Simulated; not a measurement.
**A point defect in ZrSiO4**

Computed with DFT PBE, scalar-relativistic, plane waves, PAW. Run with 420 eV cutoff, 2×2×2 k-mesh, shifted by half a step, Gaussian smearing of 0.01 eV, collinear spin in charge -1 alone.

Host crystal, relaxed:

```cif
data_structure
_symmetry_space_group_name_H-M 'P 1'
_symmetry_Int_Tables_number 1
_cell_length_a 5.6005
_cell_length_b 5.6005
_cell_length_c 5.6005
_cell_angle_alpha 106.810
_cell_angle_beta 106.810
_cell_angle_gamma 114.937
_cell_volume 134.29
loop_
_atom_site_label
_atom_site_type_symbol
_atom_site_fract_x
_atom_site_fract_y
_atom_site_fract_z
_atom_site_occupancy
Zr1 Zr 0.00000 0.00000 0.00000 1
Zr2 Zr 0.75000 0.25000 0.50000 1
Si1 Si 0.50000 0.50000 0.00000 1
Si2 Si 0.25000 0.75000 0.50000 1
O1 O 0.13591 0.31967 0.81624 1
O2 O 0.06967 0.75342 0.68376 1
O3 O 0.06967 0.38591 0.31624 1
O4 O 0.50342 0.31967 0.18376 1
O5 O 0.68033 0.49658 0.81624 1
O6 O 0.61409 0.93033 0.68376 1
O7 O 0.24658 0.93033 0.31624 1
O8 O 0.68033 0.86409 0.18376 1
```

Supercell of 48 atoms, rows in host cell vectors: 0 -1 1; 1 0 -1; 1 2 1. Atoms relax at the host's cell, keeping the symmetry that the supercell leaves at the site. The cell is small, so energies carry finite-size errors of tenths of an eV. The host's Kohn–Sham gap is 4.59 eV. Atoms are taken from and returned to the elements' standard states. Charged cells are corrected for image charges with the computed static dielectric tensor (mean 13.6) and aligned with the host's potential at far atoms (alignment terms reach 0.60 eV; the program doubts the alignment in some charges, where it is up to 0.60 eV). No band-filling term is added, and the Fermi level counts from the host's valence band top.

The defect is a foreign atom on an O site at (0.136, 0.320, 0.816) of the host cell.

```tsv
charge	E_f at the valence band top (eV)	over the neutral state (eV)	moment (μB)	largest move (Å)	atoms near the site
0	11.03	0.00	0.00	0.43	1 Si at 2.12 Å, 1 Zr at 2.43 Å, 1 Zr at 2.56 Å, 1 O at 2.56 Å
-1	14.28	3.24	1.00	0.40	1 Si at 2.07 Å, 1 Zr at 2.38 Å, 1 Zr at 2.54 Å, 1 O at 2.60 Å, 1 O at 2.79 Å, 2 O at 2.91 Å
-2	18.38	7.34	0.00	0.38	1 Si at 2.04 Å, 1 Zr at 2.33 Å, 1 Zr at 2.48 Å, 1 O at 2.66 Å, 1 O at 2.81 Å, 2 O at 2.93 Å
```

Among the charges computed the stable one is 0 at the valence band top, changing to -1 at 3.24 eV, changing to -2 at 4.10 eV.

**Question.** Which element is it? Judge by the nearest distance in charge 0 and covalent radii.
A. Pt
B. Ru
C. W
D. In
E. Si

**Answer.** E. The nearest neighbour is Si at 2.12 Å, and the summed covalent radii with Si are 2.53 Å for In, 2.47 Å for Pt, 2.57 Å for Ru, 2.22 Å for Si, 2.73 Å for W, so Si fits best. Bonds can miss such sums by a tenth of an ångström or more.

Run times: 7 of the runs behind this (inputs of 2 to 48 atoms) took 1.4 s to 4.5 min of wall time each (median 39 s), on 1 to 4 threads of Arm Neoverse N1 or Arm Neoverse V1 (where recorded). For example: PBE single point, 15 s on 4 threads; PBE relaxation (3 runs), 2.2 to 4.5 min each on 4 threads. Launch command of the longest: `dft run input.yaml --threads 4 --pin off --max-ram 10240MiB --backend cpu --events-out ev --progress --plain --runs-dir out`. Each time covers all that its run computed. Some machines were shared, and the program was a development build.
